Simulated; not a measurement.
# Mn3Al: how settings move the results

The task here is to estimate one member of a computed series from the others.

Program: an electronic-structure code. Level of theory: DFT PBEsol, scalar-relativistic, plane waves, PAW for the base; runs at other levels say so in their headings and inputs. These are calculated values, not measurements.

1 further run of the same task is left out (set aside as unsound or not needed). Runs told in other sessions of the task aren't counted.

## The starting structure

Symmetry: Fm-3m, No. 225, cubic system. The conventional cell has a = 5.716 Å, b = 5.716 Å, c = 5.716 Å, α = 90.00°, β = 90.00°, γ = 90.00°. Around Mn (site symmetry -43m) lie 4 Al at 2.48 Å and 4 Mn at 2.48 Å. Around Mn (site symmetry m-3m) lie 8 Mn at 2.48 Å. Al (site symmetry m-3m) is surrounded by 8 Mn at 2.48 Å.

Structure file:

```xyz
4
Lattice="0.0000 2.8580 2.8580 2.8580 0.0000 2.8580 2.8580 2.8580 0.0000" Properties=species:S:1:pos:R:3 pbc="T T T"
Mn    4.2870    4.2870    4.2870
Mn    1.4290    1.4290    1.4290
Mn    0.0000    0.0000    0.0000
Al    2.8580    2.8580    2.8580
```

The structure comes from the Materials Project (structure only); it is used as listed.

## The base input

File input.yaml:

```yaml
crystal:
  lattice:
    - [0.0, 2.858028, 2.858028]
    - [2.858028, 0.0, 2.858028]
    - [2.858028, 2.858028, 0.0]
  atoms:
    - { symbol: Mn, position: [0.75, 0.75, 0.75], spin: 1.05 }
    - { symbol: Mn, position: [0.25, 0.25, 0.25], spin: 1.05 }
    - { symbol: Mn, position: [0.0, 0.0, 0.0], spin: 0.97 }
    - { symbol: Al, position: [0.5, 0.5, 0.5] }
basis:
  ecutwfc: 420
kpoints:
  mp_grid: { grid: [12, 12, 12] }
hamiltonian:
  xc: pbesol
scf:
  occupations: { method: gaussian, width: 0.1 }
output:
  forces: true
  stress: true
  eigenvalues: true
  populations: true
magnetization:
  spin_polarized: true
```

Its results, from an earlier run: -3032.8070 eV/atom at zero smearing, pressure -2.70 GPa, largest force 0.000 eV/Å, no gap on the mesh, site moments Mn -1.14 (×2), Mn +2.31 μB, in 23 SCF cycles and 3 min.

The first run:

File input.yaml:

```yaml
crystal:
  lattice:
    - [0.0, 2.858028, 2.858028]
    - [2.858028, 0.0, 2.858028]
    - [2.858028, 2.858028, 0.0]
  atoms:
    - { symbol: Mn, position: [0.75, 0.75, 0.75], spin: -1.26 }
    - { symbol: Mn, position: [0.25, 0.25, 0.25], spin: -1.26 }
    - { symbol: Mn, position: [0.0, 0.0, 0.0], spin: 2.54 }
    - { symbol: Al, position: [0.5, 0.5, 0.5] }
basis:
  ecutwfc: 420
kpoints:
  mp_grid: { grid: [12, 12, 12] }
hamiltonian:
  xc: lda
scf:
  occupations: { method: gaussian, width: 0.1 }
output:
  forces: true
  stress: true
  eigenvalues: true
  populations: true
magnetization:
  spin_polarized: true
relax:
  adjacent_minimum: "off"
  f_tol: 0.01
  max_steps: 60
  cell: { stress_tol: 0.05 }
```

Launch:

```sh
dft run input.yaml --threads 1 --pin off --max-ram 2560MiB --backend cpu --events-out ev --progress --plain --runs-dir out
```

Steps of the session up to this table: Relaxing with functional LDA; Relaxation, functional: PBEsol; Relaxation, functional: PBE; Relaxation, functional: r2SCAN.

One table of the session follows, with a row left open; its other results are not shown here.

It belongs to the step «What the functional of a full relaxation changes». 

```
functional  a (Å)  volume (Å³/atom)
       LDA      ?                 ?
    PBEsol  5.684             11.47
       PBE  5.789             12.13
    r2SCAN  5.855             12.54
```

**Question.** Estimate the row for LDA.

The run gave: a (Å): 5.568; volume (Å³/atom): 10.79. In the column «a (Å)» it is the lowest.

Caveats from the session: Other magnetic orders or occupations could lie lower; they were not searched in full. Warnings in the runs' records: given order left, seeded moment not kept.

Wall-clock times with 4 atoms in the input, where recorded: PBEsol single point, 79 s; PBEsol cell relaxation, 2.6 min; PBE cell relaxation, 2.9 min; LDA cell relaxation, 4.4 min; r2SCAN cell relaxation, 6.8 min. They ran on one thread of Intel Xeon 6975P-C (Granite Rapids) or Intel Xeon at 2.5 GHz (Skylake/Cascade Lake). The times give a sense of scale, and aren't a controlled comparison. The hosts were shared with other jobs. The program was a development build.
